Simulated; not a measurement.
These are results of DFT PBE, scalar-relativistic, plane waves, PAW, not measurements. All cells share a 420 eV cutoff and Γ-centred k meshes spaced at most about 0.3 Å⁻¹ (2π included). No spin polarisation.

These are static total energies at zero pressure.

Two relaxed structures of Li₃As:

A.

```xyz
4
Lattice="0.0000 3.0655 3.0655 3.0655 0.0000 3.0655 3.0655 3.0655 0.0000" Properties=species:S:1:pos:R:3 pbc="T T T"
Li    4.5983    4.5983    4.5983
Li    1.5328    1.5328    1.5328
Li    3.0655    3.0655    3.0655
As    0.0000    0.0000    0.0000
```

B.

```xyz
8
Lattice="4.3643 0.0000 0.0000 -2.1822 3.7796 0.0000 0.0000 0.0000 7.7919" Properties=species:S:1:pos:R:3 pbc="T T T"
Li    0.0000    0.0000    1.9480
Li    0.0000    0.0000    5.8439
Li    0.0000    2.5197    4.5554
Li    2.1822    1.2599    0.6594
Li    0.0000    2.5197    7.1324
Li    2.1822    1.2599    3.2365
As    0.0000    2.5197    1.9480
As    2.1822    1.2599    5.8439
```

Task: Which is lower in energy, and by how much?

Result: B is lower, by 23 meV/atom. A has the BiF3 (D0_3) type, space group Fm-3m (No. 225), 14.4 Å³/atom and a gap of 1.17 eV on its mesh; B has the Na3As type, space group P6_3/mmc (No. 194), 16.1 Å³/atom and a gap of 0.65 eV. Counting Li atoms around As (those within 1.25 times the shortest such distance or 1.15 times the sum of covalent radii; a plus sign parts nearer from farther groups), A has As 8+6 and B has As 11. The lower one is the more open, so pressure narrows the difference. Origin: A, invented; B, reached from a cell as deposited in COD, among other starts.

Kohn–Sham gaps at this level usually fall short of measured ones. Cells relaxed within their symmetry can be saddle points.
